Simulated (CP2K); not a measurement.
MnO:

```
Mn O
1.0
     3.14508    0.00000    0.00000
     1.57254    2.72372    0.00000
     1.57254    0.90791    2.56795
Mn O
1 1
Direct
  0.00000 0.00000 0.00000
  0.50000 0.50000 0.50000
```

The cell is a database's computed one.

* Program: CP2K 2026.2
* Task: single point
* Functional: PBE
* Potentials or basis: POTENTIAL_UZH Mn GTH-PBE-q15, O GTH-PBE-q6; TZVP-MOLOPT-PBE-GTH basis
* Density cutoff: 8163 eV
* k mesh: 10 × 10 × 10
* Occupations: fermi-dirac, width 0.05 eV
* Spin: collinear spin, ferromagnetic start
* Starting moments: [4.0, 0.0] μB

On this cell: pressure 3.0 GPa; largest force zero by symmetry; net moment 4.85 μB per cell; site moments Mn +4.83; O +0.03 μB.

The same run follows on a disturbed copy (atoms moved at random, drawn with an rms of 0.05 Å):

```
CELL_PARAMETERS angstrom
3.14508 0.00000 0.00000
1.57254 2.72372 0.00000
1.57254 0.90791 2.56795
ATOMIC_POSITIONS crystal
Mn 0.98735 0.99248 0.01714
O 0.50496 0.51195 0.49104
```

Question: What does the disturbed cell give?

Answer: The energy moves by +6.9 meV/atom; pressure 3.7 GPa; largest force 0.319 eV/Å; net moment 4.87 μB per cell; site moments Mn +4.84; O +0.03 μB.

Forces in eV/Å, atoms in the order of the input:
```
Mn   0.171  0.117 -0.235
O   -0.175 -0.107  0.244
```

Stress tensor (GPa, compression positive):
```
 4.04  0.38 -0.48
 0.38  3.55 -0.28
-0.48 -0.28  3.65
```

Caveats: the basis of atomic orbitals isn't converged, which shifts pressures, moduli and gaps; a cell with one magnetic atom can't hold antiferromagnetic order, which such compounds often take.

Run times: of two timed runs behind this (PBE single point; inputs of 2 atoms), the shorter took 8.2 min of wall time and the longer 8.3 min, on one thread of Arm Neoverse V1. Launch command: `OMP_NUM_THREADS=1 cp2k.psmp -i mno_scf.inp -o mno_scf.out`. The hosts were shared with other jobs, which can slow a run.
